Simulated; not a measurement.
Write the native input for the program that does the following.

| Item | Value |
| --- | --- |
| Task | relaxation of cell and atoms |
| Functional | PBEsol |
| Potentials or basis | built-in PAW |
| Cutoff | 420 eV (not typed: the program's choice for these potentials) |
| k mesh | 9 × 9 × 5 |
| Occupations | fermi-dirac, width 0.05 eV |
| Spin | no spin polarisation |
| Hubbard terms | Cu d U = 5.3 eV |
| Hubbard projectors | ortho-atomic (the default) |
| Double counting | fll (the default) |

CuO:

```
Cu O
1.0
     2.87950    0.00000    0.00000
     0.03907    2.87928    0.00000
     0.01750    0.01724    5.17634
Cu O
2 2
Cartesian
  0.0195 1.4396 0.0000
  1.4485 0.0086 2.5882
  2.8881 0.0177 3.8817
  0.0479 2.8788 1.2947
```

The cell comes from a database or a generator and needn't be the stable form of this composition.

One way to write it, as run:

input.yaml

```yaml
crystal:
  lattice:
    - [2.8795009639, 0.0, 0.0]
    - [0.039072758, 2.8792794796, 0.0]
    - [0.0174953863, 0.0172449008, 5.1763391994]
  atoms:
    - { symbol: Cu, position: [0.0, 0.5, 0.0] }
    - { symbol: Cu, position: [0.5, 0.0, 0.5] }
    - { symbol: O, position: [0.99842397, 0.00167178, 0.7498871] }
    - { symbol: O, position: [0.00157603, 0.99832822, 0.2501129] }
hamiltonian:
  xc: pbesol
  pseudopotentials: { kind: paw }
  hubbard: { sites: [{ species: Cu, l: d, u_eff: 5.3 }] }
kpoints:
  mp_grid: { grid: [9, 9, 5] }
scf:
  occupations: { method: fermi_dirac, width: 0.05 }
output:
  forces: true
  stress: true
  eigenvalues: true
relax:
  f_tol: 0.01
  max_steps: 40
  cell: { stress_tol: 0.05 }
```

Potentials or basis: built-in PAW.

Launch:

```sh
$ dft run input.yaml --threads 2 --pin off --max-ram 5632MiB --backend cpu --events-out ev --progress --plain --runs-dir out
```

Results of the run:

```json
{
 "Relaxed volume": "10.86 Å³/atom",
 "Relaxed cell": "a = 2.913 Å, b = 2.913 Å, c = 5.118 Å, α = 89.83°, β = 89.84°, γ = 89.51°",
 "Space group after relaxing (to 0.05 Å)": "P4_2/mmc (No. 131)",
 "Energy gained by relaxing": "1.6 meV/atom",
 "Ionic steps": "7",
 "Pressure after relaxing": "0.0 GPa",
 "Band gap on the k mesh": "none (metal or under the smearing width)"
}
```

Caveat: the plane-wave basis is chosen anew once the cell has moved, so the energies of steps on either side of that aren't comparable; the pressure holds a Pulay correction of +0.7 GPa for the finite cutoff; the run has no spin polarisation; U without spin polarisation on a metal has little footing; the PAW data sets come from PBE, with cores solved anew for the run's functional, which leaves a small shift of forces and pressure.

Run time: 71 s on 2 threads of Arm Neoverse V1, with other jobs on the host, peak memory 0.63 GiB.
